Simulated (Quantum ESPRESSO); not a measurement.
# MnAu (P4/mmm) in Quantum ESPRESSO: equation of state

How stiff is MnAu in PBEsol, and what volume does it want? The cell is scaled to several volumes.

All numbers are computed with Quantum ESPRESSO 7.5; they aren't measurements. Logs are shortened: lines on timing, memory, paths and dates and some standing lists are left out, and cuts for length are marked.

## 1. The crystal as given

The structure is tetragonal, space group P4/mmm (No. 123). The conventional cell has a = 3.189 Å, b = 3.189 Å, c = 3.310 Å, α = 90.00°, β = 90.00°, γ = 90.00°. Au (site symmetry 4/mmm) is surrounded by 8 Mn at 2.80 Å and 4 Au at 3.19 Å. Mn (site symmetry 4/mmm) has 8 Au at 2.80 Å and 4 Mn at 3.19 Å as nearest neighbours.

The cell comes from a database or a generator and needn't be the stable form of this composition.

## 2. Single point, PBEsol, collinear spin, ferromagnetic start, 15.82 Å³/atom

The input, pw.in:

```
&CONTROL
  calculation = 'scf'
  prefix = 'pwscf'
  outdir = './tmp'
  pseudo_dir = './pseudo'
  tprnfor = .true.
  tstress = .true.
  disk_io = 'nowf'
/
&SYSTEM
  ibrav = 0
  nat = 2
  ntyp = 2
  ecutwfc = 45
  ecutrho = 360
  nbnd = 23
  occupations = 'smearing'
  smearing = 'fd'
  degauss = 0.00367493
  nspin = 2
  starting_magnetization(1) = 0
  starting_magnetization(2) = 0.2667
/
&ELECTRONS
  conv_thr = 4d-10
  electron_maxstep = 120
  mixing_beta = 0.3
/
ATOMIC_SPECIES
Au   196.9666 au_pbesol_v1.uspp.F.UPF
Mn    54.9380 mn_pbesol_v1.5.uspp.F.UPF
CELL_PARAMETERS angstrom
   3.1236307145    0.0000000000    0.0000000000
   0.0000000000    3.1236307145    0.0000000000
   0.0000000000    0.0000000000    3.2422958166
ATOMIC_POSITIONS crystal
Au     0.0000000000    0.0000000000    0.0000000000
Mn     0.5000000000    0.5000000000    0.5000000000
K_POINTS automatic
8 8 8 0 0 0
```

Potentials or basis: GBRV 1.5 PBEsol.

Command:

```
OMP_NUM_THREADS=1 mpirun -n 2 pw.x -nk 2 -in pw.in > pw.out
```

pw.out:

```text
This program is part of the open-source Quantum ESPRESSO suite
     for quantum simulation of materials; please cite
         "P. Giannozzi et al., J. Phys.:Condens. Matter 21 395502 (2009);
         "P. Giannozzi et al., J. Phys.:Condens. Matter 29 465901 (2017);
         "P. Giannozzi et al., J. Chem. Phys. 152 154105 (2020);
     in publications or presentations arising from this work. More details at

     Message from routine setup:
     using ibrav=0 with symmetry is DISCOURAGED, use correct ibrav instead

     K-points division:     npool     =       2
     Subspace diagonalization in iterative solution of the eigenvalue problem:
     a serial algorithm will be used

     G-vector sticks info
     --------------------
     sticks:   dense  smooth     PW     G-vecs:    dense   smooth      PW
     Sum         997     497    161                24593     8699    1607

     Using Slab Decomposition

     bravais-lattice index     =            0
     lattice parameter (alat)  =       5.9028  a.u.
     unit-cell volume          =     213.4856 (a.u.)^3
     number of atoms/cell      =            2
     number of atomic types    =            2
     number of electrons       =        26.00
     number of Kohn-Sham states=           23
     kinetic-energy cutoff     =      45.0000  Ry
     charge density cutoff     =     360.0000  Ry
     scf convergence threshold =      4.0E-10
     mixing beta               =       0.3000
     number of iterations used =            8  plain     mixing
     Exchange-correlation= SLA  PW   PSX  PSC
                           (   1   4  10   8   0   0   0)

     celldm(1)=   5.902807  celldm(2)=   0.000000  celldm(3)=   0.000000
     celldm(4)=   0.000000  celldm(5)=   0.000000  celldm(6)=   0.000000

     crystal axes: (cart. coord. in units of alat)
               a(1) = (   1.000000   0.000000   0.000000 )
               a(2) = (   0.000000   1.000000   0.000000 )
               a(3) = (   0.000000   0.000000   1.037989 )

     reciprocal axes: (cart. coord. in units 2 pi/alat)
               b(1) = (  1.000000  0.000000  0.000000 )
               b(2) = (  0.000000  1.000000  0.000000 )
               b(3) = (  0.000000  0.000000  0.963401 )

     PseudoPot. # 1 for Au read from file:
     au_pbesol_v1.uspp.F.UPF
     Pseudo is Ultrasoft + core correction, Zval = 11.0
     Generated by new atomic code, or converted to UPF format
     Using radial grid of  985 points,  7 beta functions with:
                l(1) =   0
                l(2) =   0
                l(3) =   1
                l(4) =   1
                l(5) =   2
                l(6) =   2
                l(7) =   3
     Q(r) pseudized with  6 coefficients,  rinner =    1.900   1.900   1.900
                                                       1.900   1.900   1.900
                                                       1.900

     PseudoPot. # 2 for Mn read from file:
     mn_pbesol_v1.5.uspp.F.UPF
     Pseudo is Ultrasoft + core correction, Zval = 15.0
     Generated by new atomic code, or converted to UPF format
     Using radial grid of  859 points,  6 beta functions with:
                l(1) =   0
                l(2) =   0
                l(3) =   1
                l(4) =   1
                l(5) =   2
                l(6) =   2
     Q(r) pseudized with  8 coefficients,  rinner =    0.950   0.950   0.950
                                                       0.950   0.950

     atomic species   valence    mass     pseudopotential
     Au               11.00   196.96660     Au( 1.00)
     Mn               15.00    54.93800     Mn( 1.00)

     Starting magnetic structure
     atomic species   magnetization
     Au              0.000
     Mn              0.267

     16 Sym. Ops., with inversion, found

   Cartesian axes

     site n.     atom                  positions (alat units)
         1        Au     tau(   1) = (   0.0000000   0.0000000   0.0000000  )
         2        Mn     tau(   2) = (   0.5000000   0.5000000   0.5189947  )

     number of k points=    75  Fermi-Dirac smearing, width (Ry)=  0.0037
                       cart. coord. in units 2pi/alat
        k(    1) = (   0.0000000   0.0000000   0.0000000), wk =   0.0019531
        k(    2) = (   0.0000000   0.0000000   0.1204251), wk =   0.0039062
        k(    3) = (   0.0000000   0.0000000   0.2408502), wk =   0.0039062
        k(    4) = (   0.0000000   0.0000000   0.3612753), wk =   0.0039062
        k(    5) = (   0.0000000   0.0000000  -0.4817005), wk =   0.0019531
        k(    6) = (   0.0000000   0.1250000   0.0000000), wk =   0.0078125
[... 67 lines left out ...]
        k(   74) = (  -0.5000000  -0.5000000   0.3612753), wk =   0.0039062
        k(   75) = (  -0.5000000  -0.5000000  -0.4817005), wk =   0.0019531

     Dense  grid:    24593 G-vectors     FFT dimensions: (  36,  36,  40)

     Smooth grid:     8699 G-vectors     FFT dimensions: (  25,  25,  27)

     Check: negative core charge=   -0.000009
     Generating pointlists ...
     new r_m :   0.3618 (alat units)  2.1357 (a.u.) for type    1
     new r_m :   0.3618 (alat units)  2.1357 (a.u.) for type    2

     Initial potential from superposition of free atoms

     starting charge      25.4998, renormalised to      26.0000
     Starting wfcs are   22 randomized atomic wfcs +    1 random wfcs

     Self-consistent Calculation

     iteration #  1     ecut=    45.00 Ry     beta= 0.30
     Davidson diagonalization with overlap
     ethr =  1.00E-02,  avg # of iterations =  4.5

     total energy              =    -325.72916555 Ry
     estimated scf accuracy    <       0.60574299 Ry

     total magnetization       =     3.86 Bohr mag/cell
     absolute magnetization    =     3.90 Bohr mag/cell

     iteration #  2     ecut=    45.00 Ry     beta= 0.30
     Davidson diagonalization with overlap
     ethr =  2.33E-03,  avg # of iterations =  1.8

     total energy              =    -325.81003155 Ry
     estimated scf accuracy    <       0.02712604 Ry

     total magnetization       =     3.93 Bohr mag/cell
     absolute magnetization    =     4.01 Bohr mag/cell

     iteration #  3     ecut=    45.00 Ry     beta= 0.30
     Davidson diagonalization with overlap
     ethr =  1.04E-04,  avg # of iterations =  2.9

     total energy              =    -325.81625227 Ry
     estimated scf accuracy    <       0.00659959 Ry

     total magnetization       =     3.95 Bohr mag/cell
     absolute magnetization    =     4.04 Bohr mag/cell

     iteration #  4     ecut=    45.00 Ry     beta= 0.30
     Davidson diagonalization with overlap
     ethr =  2.54E-05,  avg # of iterations =  3.2

     negative rho (up, down):  0.000E+00 1.080E-04

     total energy              =    -325.81854064 Ry
     estimated scf accuracy    <       0.00350077 Ry

     total magnetization       =     3.96 Bohr mag/cell
     absolute magnetization    =     4.07 Bohr mag/cell

     iteration #  5     ecut=    45.00 Ry     beta= 0.30
     Davidson diagonalization with overlap
     ethr =  1.35E-05,  avg # of iterations =  1.9

     negative rho (up, down):  0.000E+00 1.693E-04

     total energy              =    -325.81880566 Ry
     estimated scf accuracy    <       0.00033267 Ry

     total magnetization       =     3.97 Bohr mag/cell
     absolute magnetization    =     4.10 Bohr mag/cell

     iteration #  6     ecut=    45.00 Ry     beta= 0.30
     Davidson diagonalization with overlap
     c_bands:  1 eigenvalues not converged
     ethr =  1.28E-06,  avg # of iterations =  6.2

     negative rho (up, down):  0.000E+00 1.753E-04

     total energy              =    -325.81890864 Ry
     estimated scf accuracy    <       0.00006076 Ry

     total magnetization       =     3.97 Bohr mag/cell
     absolute magnetization    =     4.11 Bohr mag/cell

     iteration #  7     ecut=    45.00 Ry     beta= 0.30
     Davidson diagonalization with overlap
     ethr =  2.34E-07,  avg # of iterations =  2.1

     negative rho (up, down):  0.000E+00 1.739E-04

     total energy              =    -325.81892470 Ry
     estimated scf accuracy    <       0.00000556 Ry

     total magnetization       =     3.98 Bohr mag/cell
     absolute magnetization    =     4.12 Bohr mag/cell

     iteration #  8     ecut=    45.00 Ry     beta= 0.30
     Davidson diagonalization with overlap
     ethr =  2.14E-08,  avg # of iterations =  2.2

     negative rho (up, down):  0.000E+00 1.747E-04

     total energy              =    -325.81892606 Ry
     estimated scf accuracy    <       0.00000094 Ry

     total magnetization       =     3.98 Bohr mag/cell
     absolute magnetization    =     4.12 Bohr mag/cell

     iteration #  9     ecut=    45.00 Ry     beta= 0.30
     Davidson diagonalization with overlap
     ethr =  3.63E-09,  avg # of iterations =  2.0

     negative rho (up, down):  0.000E+00 1.747E-04

     total energy              =    -325.81892627 Ry
     estimated scf accuracy    <       0.00000010 Ry

     total magnetization       =     3.98 Bohr mag/cell
     absolute magnetization    =     4.12 Bohr mag/cell

     iteration # 10     ecut=    45.00 Ry     beta= 0.30
     Davidson diagonalization with overlap
     ethr =  3.87E-10,  avg # of iterations =  3.3

     negative rho (up, down):  0.000E+00 1.748E-04

     total energy              =    -325.81892632 Ry
     estimated scf accuracy    <       0.00000001 Ry

     total magnetization       =     3.98 Bohr mag/cell
     absolute magnetization    =     4.12 Bohr mag/cell

     iteration # 11     ecut=    45.00 Ry     beta= 0.30
     Davidson diagonalization with overlap
     ethr =  4.41E-11,  avg # of iterations =  2.3

     negative rho (up, down):  0.000E+00 1.749E-04

     total energy              =    -325.81892633 Ry
     estimated scf accuracy    <          1.5E-09 Ry

     total magnetization       =     3.98 Bohr mag/cell
     absolute magnetization    =     4.12 Bohr mag/cell

     iteration # 12     ecut=    45.00 Ry     beta= 0.30
     Davidson diagonalization with overlap
     ethr =  5.90E-12,  avg # of iterations =  2.3

     negative rho (up, down):  0.000E+00 1.748E-04

     total energy              =    -325.81892633 Ry
     estimated scf accuracy    <          4.3E-10 Ry

     total magnetization       =     3.98 Bohr mag/cell
     absolute magnetization    =     4.12 Bohr mag/cell

     iteration # 13     ecut=    45.00 Ry     beta= 0.30
     Davidson diagonalization with overlap
     ethr =  1.65E-12,  avg # of iterations =  2.0

     negative rho (up, down):  0.000E+00 1.748E-04

     Magnetic moment per site  (integrated on atomic sphere of radius R)
     atom   1 (R=0.362)  charge=  9.0290  magn=  0.0833
     atom   2 (R=0.362)  charge= 13.5786  magn=  3.8032

     End of self-consistent calculation

     Number of k-points >= 100: set verbosity='high' to print the bands.

     the Fermi energy is    15.4864 ev

!    total energy              =    -325.81892633 Ry
     estimated scf accuracy    <          1.1E-11 Ry
     smearing contrib. (-TS)   =      -0.00071114 Ry
     internal energy E=F+TS    =    -325.81821519 Ry

     The total energy is F=E-TS. E is the sum of the following terms:
     one-electron contribution =     -98.54339770 Ry
     hartree contribution      =      69.62089535 Ry
     xc contribution           =     -88.36713494 Ry
     ewald contribution        =    -208.52857790 Ry

     total magnetization       =     3.98 Bohr mag/cell
     absolute magnetization    =     4.12 Bohr mag/cell

     convergence has been achieved in  13 iterations

     negative rho (up, down):  0.000E+00 1.748E-04

     Forces acting on atoms (cartesian axes, Ry/au):

     atom    1 type  1   force =     0.00000000    0.00000000    0.00000000
     atom    2 type  2   force =     0.00000000    0.00000000    0.00000000

     Total force =     0.000000     Total SCF correction =     0.000000

     Computing stress (Cartesian axis) and pressure

     negative rho (up, down):  0.000E+00 1.748E-04
          total   stress  (Ry/bohr**3)                   (kbar)     P=      -15.59
  -0.00008633   0.00000000   0.00000000          -12.70        0.00        0.00
   0.00000000  -0.00008633   0.00000000            0.00      -12.70        0.00
   0.00000000   0.00000000  -0.00014536            0.00        0.00      -21.38

=------------------------------------------------------------------------------=
   JOB DONE.
=------------------------------------------------------------------------------=
```

Wall time 35 s (2 MPI ranks of Arm Neoverse V2, shared host); peak memory 0.32 GiB.

What came out:

```yaml
Free_energy: -4432.9923 eV
Pressure: -1.6 GPa
Band_gap_on_the_k_mesh: none (metal or under the smearing width)
Net_moment: 3.98 μB per cell
Absolute_moment: 4.12 μB per cell
Site_moments: Au +0.08; Mn +3.80 μB
Valence_electrons_inside_the_program's_atomic_spheres: Au 9.03; Mn 13.58
```

## 3. Single point, PBEsol, collinear spin, ferromagnetic start, 16.15 Å³/atom

Changes to pw.in since step 2:

```diff
@@ -32,5 +32,5 @@
 CELL_PARAMETERS angstrom
-   3.1236307145    0.0000000000    0.0000000000
-   0.0000000000    3.1236307145    0.0000000000
-   0.0000000000    0.0000000000    3.2422958166
+   3.1456288387    0.0000000000    0.0000000000
+   0.0000000000    3.1456288387    0.0000000000
+   0.0000000000    0.0000000000    3.2651296380
 ATOMIC_POSITIONS crystal
```

Potentials or basis: GBRV 1.5 PBEsol.

Command:

```
OMP_NUM_THREADS=1 mpirun -n 2 pw.x -nk 2 -in pw.in > pw.out
```

It took 33 s on 2 MPI ranks of Arm Neoverse V2, shared host; peak memory 0.34 GiB.

The run converged. Its results:

| Property | Result |
| --- | --- |
| Free energy | -4432.9814 eV |
| Pressure | -3.9 GPa |
| Band gap on the k mesh | none (metal or under the smearing width) |
| Net moment | 4.03 μB per cell |
| Absolute moment | 4.18 μB per cell |
| Site moments | Au +0.08; Mn +3.86 μB |
| Valence electrons inside the program's atomic spheres | Au 9.07; Mn 13.58 |

## 4. Single point, PBEsol, collinear spin, ferromagnetic start, 16.49 Å³/atom

Changes to pw.in since step 3:

```diff
@@ -32,5 +32,5 @@
 CELL_PARAMETERS angstrom
-   3.1456288387    0.0000000000    0.0000000000
-   0.0000000000    3.1456288387    0.0000000000
-   0.0000000000    0.0000000000    3.2651296380
+   3.1673235162    0.0000000000    0.0000000000
+   0.0000000000    3.1673235162    0.0000000000
+   0.0000000000    0.0000000000    3.2876484850
 ATOMIC_POSITIONS crystal
```

Command:

```
OMP_NUM_THREADS=1 mpirun -n 2 pw.x -nk 2 -in pw.in > pw.out
```

It took 34 s on 2 MPI ranks of Arm Neoverse V2, shared host; peak memory 0.34 GiB.

It converged, with:

```yaml
Free_energy: -4432.9611 eV
Pressure: -6.0 GPa
Band_gap_on_the_k_mesh: none (metal or under the smearing width)
Net_moment: 4.09 μB per cell
Absolute_moment: 4.23 μB per cell
Site_moments: Au +0.08; Mn +3.91 μB
Valence_electrons_inside_the_program's_atomic_spheres: Au 9.11; Mn 13.59
```

## 5. Single point, PBEsol, collinear spin, ferromagnetic start, 16.83 Å³/atom

Changes to pw.in since step 4:

```diff
@@ -32,5 +32,5 @@
 CELL_PARAMETERS angstrom
-   3.1673235162    0.0000000000    0.0000000000
-   0.0000000000    3.1673235162    0.0000000000
-   0.0000000000    0.0000000000    3.2876484850
+   3.1887250000    0.0000000000    0.0000000000
+   0.0000000000    3.1887250000    0.0000000000
+   0.0000000000    0.0000000000    3.3098630000
 ATOMIC_POSITIONS crystal
```

Command:

```
OMP_NUM_THREADS=1 mpirun -n 2 pw.x -nk 2 -in pw.in > pw.out
```

Run time: 37 s. Hardware: 2 MPI ranks of Arm Neoverse V2, shared host; peak memory 0.36 GiB.

Results (log left out):

```yaml
Free_energy: -4432.9325 eV
Pressure: -7.9 GPa
Band_gap_on_the_k_mesh: none (metal or under the smearing width)
Net_moment: 4.14 μB per cell
Absolute_moment: 4.28 μB per cell
Site_moments: Au +0.08; Mn +3.96 μB
Valence_electrons_inside_the_program's_atomic_spheres: Au 9.15; Mn 13.60
```

## 6. Single point, PBEsol, collinear spin, ferromagnetic start, 17.16 Å³/atom

Changes to pw.in since step 5:

```diff
@@ -32,5 +32,5 @@
 CELL_PARAMETERS angstrom
-   3.1887250000    0.0000000000    0.0000000000
-   0.0000000000    3.1887250000    0.0000000000
-   0.0000000000    0.0000000000    3.3098630000
+   3.2098429995    0.0000000000    0.0000000000
+   0.0000000000    3.2098429995    0.0000000000
+   0.0000000000    0.0000000000    3.3317832613
 ATOMIC_POSITIONS crystal
```

Potentials or basis: GBRV 1.5 PBEsol.

Command:

```
OMP_NUM_THREADS=1 mpirun -n 2 pw.x -nk 2 -in pw.in > pw.out
```

Wall time 34 s (2 MPI ranks of Arm Neoverse V2, shared host); peak memory 0.34 GiB.

Results (log left out):

* Free energy: -4432.8964 eV
* Pressure: -9.6 GPa
* Band gap on the k mesh: none (metal or under the smearing width)
* Net moment: 4.18 μB per cell
* Absolute moment: 4.32 μB per cell
* Site moments: Au +0.08; Mn +4.00 μB
* Valence electrons inside the program's atomic spheres: Au 9.19; Mn 13.60

## 7. Single point, PBEsol, collinear spin, ferromagnetic start, 17.50 Å³/atom

Changes to pw.in since step 6:

```diff
@@ -32,5 +32,5 @@
 CELL_PARAMETERS angstrom
-   3.2098429995    0.0000000000    0.0000000000
-   0.0000000000    3.2098429995    0.0000000000
-   0.0000000000    0.0000000000    3.3317832613
+   3.2306867199    0.0000000000    0.0000000000
+   0.0000000000    3.2306867199    0.0000000000
+   0.0000000000    0.0000000000    3.3534188238
 ATOMIC_POSITIONS crystal
```

Command:

```
OMP_NUM_THREADS=1 mpirun -n 2 pw.x -nk 2 -in pw.in > pw.out
```

Wall time 41 s (2 MPI ranks of Arm Neoverse V2, shared host); peak memory 0.36 GiB.

The run converged. Its results:

| Item | Value |
| --- | --- |
| Free energy | -4432.8536 eV |
| Pressure | -11.1 GPa |
| Band gap on the k mesh | none (metal or under the smearing width) |
| Net moment | 4.22 μB per cell |
| Absolute moment | 4.35 μB per cell |
| Site moments | Au +0.08; Mn +4.04 μB |
| Valence electrons inside the program's atomic spheres | Au 9.23; Mn 13.61 |

## 8. Single point, PBEsol, collinear spin, ferromagnetic start, 17.84 Å³/atom

Changes to pw.in since step 7:

```diff
@@ -32,5 +32,5 @@
 CELL_PARAMETERS angstrom
-   3.2306867199    0.0000000000    0.0000000000
-   0.0000000000    3.2306867199    0.0000000000
-   0.0000000000    0.0000000000    3.3534188238
+   3.2512648972    0.0000000000    0.0000000000
+   0.0000000000    3.2512648972    0.0000000000
+   0.0000000000    0.0000000000    3.3747787553
 ATOMIC_POSITIONS crystal
```

Command:

```
OMP_NUM_THREADS=1 mpirun -n 2 pw.x -nk 2 -in pw.in > pw.out
```

Wall time 42 s (2 MPI ranks of Arm Neoverse V2, shared host); peak memory 0.36 GiB.

Results (log left out):

| Quantity | Value |
| --- | --- |
| Free energy | -4432.8047 eV |
| Pressure | -12.5 GPa |
| Band gap on the k mesh | none (metal or under the smearing width) |
| Net moment | 4.25 μB per cell |
| Absolute moment | 4.38 μB per cell |
| Site moments | Au +0.08; Mn +4.07 μB |
| Valence electrons inside the program's atomic spheres | Au 9.26; Mn 13.61 |

## 9. Equation of state, PBEsol, collinear spin, ferromagnetic start

Potentials or basis: GBRV 1.5 PBEsol.

No new run: the results of the series are fitted here.

What came out:

```
Equilibrium volume                        : 15.63 Å³/atom (rough: see the caveat)
Bulk modulus at fixed shape and positions : 121 GPa (rough)
```

Energy against volume, from the lowest point:
```csv
volume (Å³/atom),energy (meV/atom)
15.818,0.00
16.154,5.48
16.491,15.64
16.827,29.92
17.164,47.96
17.500,69.36
17.837,93.83
```

Caveat: the minimum lies near or beyond the end of the volumes run; the cell was scaled at fixed shape and fractional positions, which overstates the stiffness of a crystal with free parameters, most of all of layers and chains. The run has no spin-orbit coupling, so splittings on Au are missing.
